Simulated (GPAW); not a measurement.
Pb: relaxation of cell and atoms with PBEsol

Pb:

```
Pb
1.0
     0.00000    2.47502    2.47502
     2.47502    0.00000    2.47502
     2.47502    2.47502    0.00000
Pb
1
Direct
  0.00000 0.00000 0.00000
```

```json
{"Program": "GPAW 26.7.0", "Task": "relaxation of cell and atoms", "Functional": "PBEsol", "Potentials or basis": "PAW data sets generated in the run's folder for this functional", "Cutoff": "600 eV", "Basis": "pw", "k mesh": "9 × 9 × 9", "Occupations": "fermi-dirac, width 0.05 eV", "Spin": "no spin polarisation", "Target pressure": "20 GPa", "Maxiter": "150", "Optimizer": "BFGS", "Fmax": "0.02 eV/Å", "Max steps": "60", "Convergence": "density=1e-05 forces=0.0001"}
```

```json
{
 "Relaxed volume": "23.60 Å³/atom",
 "Relaxed cell": "a = 3.220 Å, b = 3.220 Å, c = 3.220 Å, α = 60.00°, β = 60.00°, γ = 60.00°",
 "Space group after relaxing (to 0.05 Å)": "Fm-3m (No. 225)",
 "Energy change on relaxing (the enthalpy is what falls)": "+307.8 meV/atom",
 "Ionic steps": "5",
 "Pressure after relaxing": "20.0 GPa",
 "Band gap on the k mesh": "none (metal or under the smearing width)"
}
```

Step by step:
```
step  energy change (eV)  largest force (eV/Å)  pressure (GPa)  volume (Å³)
   1              0.0000                0.0000           -0.86        30.32
   2              0.1210                0.0000           10.68        25.60
   3              0.3738                0.0000           22.99        23.11
   4              0.3022                0.0000           19.73        23.65
   5              0.3078                0.0000           19.99        23.60
```

Final structure:
```
CELL_PARAMETERS angstrom
0.00000 2.27672 2.27672
2.27672 0.00000 2.27672
2.27672 2.27672 0.00000
ATOMIC_POSITIONS crystal
Pb 0.00000 0.00000 0.00000
```

Levels at points of the mesh, in eV from the Fermi level:
```csv
k point,band 5,band 6,band 7,band 8,band 9,band 10
"(0.00, 0.00, 0.00)",-16.93,-13.62,9.55,9.55,9.55,9.94
```

Wall time 44 s on 1 thread of Intel(R) Xeon(R) Platinum 8259CL CPU @ 2.50GHz (Skylake/Cascade Lake), with other jobs on the host, peak memory 0.17 GiB.

Caveat: the real-space grid changes only in steps as the cell moves; the volume moved by over 15 % at a fixed basis, so the end points are rough. The run has no spin-orbit coupling, so splittings on Pb are missing.
